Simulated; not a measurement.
Input for the program (plane-wave DFT, PAW):

```yaml
crystal:
  lattice:
    - [4.1958943818, 0.0, 0.0]
    - [0.0, 4.1958943818, 0.0]
    - [0.0, 0.0, 4.1958943818]
  atoms:
    - { symbol: Tl, position: [0.0, 0.0, 0.0] }
    - { symbol: I, position: [0.5, 0.5, 0.5] }
basis:
  ecutwfc: 420
kpoints:
  mp_grid: { grid: [6, 6, 6] }
  band_path:
    path:
      - [[0.0, 0.0, 0.0], [0.0, 0.5, 0.0], [0.5, 0.5, 0.0], [0.0, 0.0, 0.0], [0.5, 0.5, 0.5], [0.0, 0.5, 0.0]]
      - [[0.5, 0.5, 0.5], [0.5, 0.5, 0.0]]
    npoints: 14
hamiltonian:
  xc: lda
scf:
  occupations: { method: gaussian, width: 0.02 }
  n_extra_bands: 6
output:
  forces: true
  stress: true
  eigenvalues: true
  populations: true
  dos: { projected: true, de: 0.02, nscf_kmesh: { grid: [9, 9, 9] } }
  bader: true
```

Run as
```bash
dft run input.yaml --threads 1 --pin off --max-ram 2560MiB --backend cpu --events-out ev --progress --plain --runs-dir out
```

These are results of DFT LDA, scalar-relativistic, plane waves, PAW, not measurements.

Part of what the program printed, abridged (final results; tables in files aren't shown):

```
SCF 1 converged in 6 iterations: F = -18503.467499 eV  dr2 = 3.83e-8
SCF converged after 6 iterations
Free energy (F): -18503.467499 eV
Harris-Foulkes:  -18503.467499 eV  (|F-HF|=7.28e-9)
Internal energy: -18503.467499 eV  (E = F + TS)
E sigma→0 (E₀):  -18503.467499 eV
Fermi energy:    6.661559 eV
--- Per-component energies (eV) ---
  E_band       = -400.758081
  E_kinetic    = 520.529005
  E_local      = -2886.603910  (includes V_loc(G=0)·N_el)
  E_nonlocal   = 236.031443
  E_hartree    = 1345.741202
  E_xc         = -355.972990
  E_vxc        = -271.176536  (∫ρ·V_xc dr)
  E_paw        = -14525.805363  (= ΣΔE_a)
  E_vpaw       = -691.019155  (= ΣTr[D̂ρ^β])
  E_aug_tail   = 0.000097  (compensation charges beyond the density's cutoff)
  E_ewald      = -2838.026637
  E_core_change = 0.639654  (= ΣΔE_core)
  E_smearing   =  0.000000  (= −TS)
--- Forces (eV/Å), atoms counted from 1 ---
  atom   1  Tl     0.00000000     0.00000000     0.00000000
  atom   2  I      0.00000000     0.00000000     0.00000000
--- Stress (GPa, compression-positive) ---
       -2.111496       0.000000       0.000000
        0.000000      -2.111496       0.000000
        0.000000       0.000000      -2.111496
  P = ⅓ Tr σ = -2.1115 GPa (-21.115 kbar)
--- Band table (eV; the first three rows and the last of 20) ---
  k-point 0: bands = ["-37.7323", "-37.7323", "-37.7323", "-37.7320", "-37.7320", "-5.9434", "-4.3196", "-4.3196", "-4.2112", "-4.2112", "-4.2112", "1.2953", "4.9218", "4.9218", "4.9218", "11.6164", "11.6164", "12.2676", "12.2676", "12.2676", "15.8360"]
  k-point 1: bands = ["-37.7323", "-37.7323", "-37.7323", "-37.7319", "-37.7318", "-5.8616", "-4.3180", "-4.2974", "-4.2215", "-4.2215", "-4.2104", "1.0270", "4.9791", "5.0592", "5.0592", "10.5380", "11.7788", "11.8145", "11.8145", "12.9966", "17.0720"]
  k-point 2: bands = ["-37.7324", "-37.7324", "-37.7323", "-37.7319", "-37.7315", "-5.6838", "-4.3148", "-4.2541", "-4.2419", "-4.2419", "-4.2088", "0.4827", "5.3642", "5.3712", "5.3712", "8.6572", "10.9417", "10.9417", "12.2187", "15.4001", "15.4065"]
  k-point 19: bands = ["-37.7326", "-37.7326", "-37.7326", "-37.7310", "-37.7310", "-5.1473", "-4.3014", "-4.3014", "-4.3014", "-4.1668", "-4.1668", "2.3631", "4.1398", "4.1398", "4.1398", "7.3933", "7.3933", "7.3933", "18.4883", "18.4883", "18.4883"]
--- Löwdin populations: 2 sites ---
  site symbol q [e]
     0     Tl     12.9208
     1      I     17.0458
  spilling = 0.001114 (of n_electrons = 30.000000)
--- Bader charges: 2 sites ---
  site symbol charge [e]  shift [e]
     0     Tl      0.5364     0.0000
     1      I     -0.5364     0.0000
  estimated error of the sums over rays = 2.6e-4 e
```

Self-consistency was reached.

Time: 13 s on 1 thread of Arm Neoverse V1, with other jobs on the host, peak memory 0.33 GiB.

Spin–orbit coupling is left out, which can shift energies with elements as heavy as these.